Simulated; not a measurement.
# Two-dimensional strain map in MnRh

These are results of DFT PBEsol, scalar-relativistic, plane waves, PAW, not measurements. Settings: plane waves to 420 eV, k-mesh 16×16×16 (Γ-centred), Gaussian smearing 0.15 eV. Collinear spins, started from moments 3.8, 0.7 μB in atom order; the magnetic state may not be the lowest. Energies are free energies at this smearing, counted from the undisturbed cell; pressure is positive in compression.

Zero of the scan (as given, not relaxed at this level; it stands at -10.2 GPa, and it needn't be the usual structure):

```
CELL_PARAMETERS angstrom
3.04400 0.00000 0.00000
0.00000 3.04400 0.00000
0.00000 0.00000 3.04400
ATOMIC_POSITIONS crystal
Mn 0.00000 0.00000 0.00000
Rh 0.50000 0.50000 0.50000
```

The cell is strained by p along both x and y and by q along z, fractional coordinates fixed. Points are written (p, q). At -10 GPa the given cell is far from its own equilibrium, so these figures belong to a strongly strained crystal.

Energy above the undisturbed cell in meV/atom (a dash: not computed):

```csv
p \ q,-0.030,-0.015,0.000,0.015,0.030
-0.030,-14.8,-21.5,-22.3,-17.7,-8.5
-0.015,-24.8,–,–,–,–
0.000,-17.0,–,0.0,–,35.5
0.030,42.9,–,79.9,–,132.4
```

Pressure in GPa:

```csv
p \ q,-0.030,-0.015,0.000,0.015,0.030
-0.030,7.9,4.3,1.0,-1.9,-4.6
-0.015,1.0,–,–,–,–
0.000,-4.9,–,-10.2,–,-14.4
0.030,-14.1,–,-18.0,–,-21.1
```

Run times: 12 of the runs behind this (PBEsol single point; inputs of 2 atoms) took 15 to 42 s of wall time each (median 38 s), on one thread of Arm Neoverse V2. Launch command: `dft run input.yaml --threads 1 --pin off --max-ram 2560MiB --backend cpu --events-out ev --progress --plain --runs-dir out`. The hosts were shared, and the program was a development build.
